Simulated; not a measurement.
# ZrO2 with Sn replacing Zr: gradients before and after relaxing the atoms

Start: a supercell of ZrO2 (fluorite type, Fm-3m) built from a Materials Project structure (computed, not necessarily an observed phase), with all atoms left at the host's positions.

Space group Fm-3m (No. 225); a = 10.1803 Å.

| site | Wyckoff | site symmetry | x | y | z |
| --- | --- | --- | --- | --- | --- |
| Sn | 4a | m-3m | 0.0000 | 0.0000 | 0.0000 |
| Zr2 | 24d | m.mm | 0.2500 | 0.2500 | 0.0000 |
| Zr8 | 4b | m-3m | 0.5000 | 0.5000 | 0.5000 |
| O9 | 32f | .3m | 0.1250 | 0.1250 | 0.1250 |
| O12 | 32f | .3m | 0.6250 | 0.3750 | 0.3750 |

One atom of each set is listed; the run and its k-mesh use a cell of 24 atoms with edges of 7.20, 7.20, 7.20 Å.

The numbers come from a DFT calculation (PBE, plane waves and PAW, scalar-relativistic, 420 eV cutoff, Γ-centred 3×3×3 k-points, Fermi–Dirac smearing 0.01 eV).

The largest force at the start is 0.094 eV/Å. Relaxing the ions at fixed cell moves them by 0.006 Å at most (atom 24, O) and 0.005 Å rms. End positions:

Sn (0.0000, 0.0000, 0.0000)
Zr2 (0.2500, 0.2500, 0.0000)
Zr8 (0.5000, 0.5000, 0.5000)
O9 (0.1247, 0.1247, 0.1247)
O12 (0.6253, 0.3747, 0.3747)

```csv
site,moved (Å),first shell before,first shell after,V_zz before (10²¹ V/m²),η before
Sn,0.000,8 O at 2.20 Å,8 O at 2.20 Å,0.00,–
Zr2,0.000,8 O at 2.20 Å,8 O at 2.20–2.21 Å,-1.17,0.14
O9,0.006,"1 Sn at 2.20 Å, 3 Zr at 2.20 Å","1 Sn at 2.20 Å, 3 Zr at 2.21 Å",2.72,0.00
O12,0.006,4 Zr at 2.20 Å,4 Zr at 2.20–2.21 Å,0.51,0.00
```

Task: How do the gradients change?

Result: 

```csv
site,V_zz after,η after,change of V_zz
Sn,0.00,–,0.00
Zr2,-1.15,0.11,+0.02
O9,2.64,0.00,-0.08
O12,0.58,0.00,+0.07
```

The largest change of V_zz is on O9, from 2.72 to 2.64. In per cent, |V_zz| changes by -2 on Zr, -3 to +14 on O (all sites that start above 0.5). Other sites without a gradient aren't listed.

The defect repeats with the cell of 24 atoms, so it feels its images: sites between two images don't show the values beside a lone defect, and zeros or small values of η there can come from the images' arrangement. This high-symmetry form of ZrO2 is unstable when cold, to shifts of the oxygen columns, towards the tetragonal form. The symmetry of the cell holds that distortion back, wholly or in part, and it would change the field gradients, the more the larger the distortion. Without spin–orbit coupling (the program notes it for Sn and Zr) the gradients can shift by some per cent, and by up to a factor of two, as the program warns.
Before: The neighbours have not yet relaxed around the defect (largest force 0.094 eV/Å), so a real crystal will differ.
After: The relaxation keeps the site symmetry m-3m of the start, so the impurity can't leave its site; a start off the site could end lower.

Run times: of two timed runs behind this (inputs of 24 atoms), the shorter needed 19 s of wall time and the longer 29 s, on one thread of Arm Neoverse V1. Launch command: `dft run input.yaml --threads 1 --pin off --max-ram 2560MiB --backend cpu --events-out ev --progress --plain --runs-dir out`. The machines were shared, so the times are rough. The program was a development build.
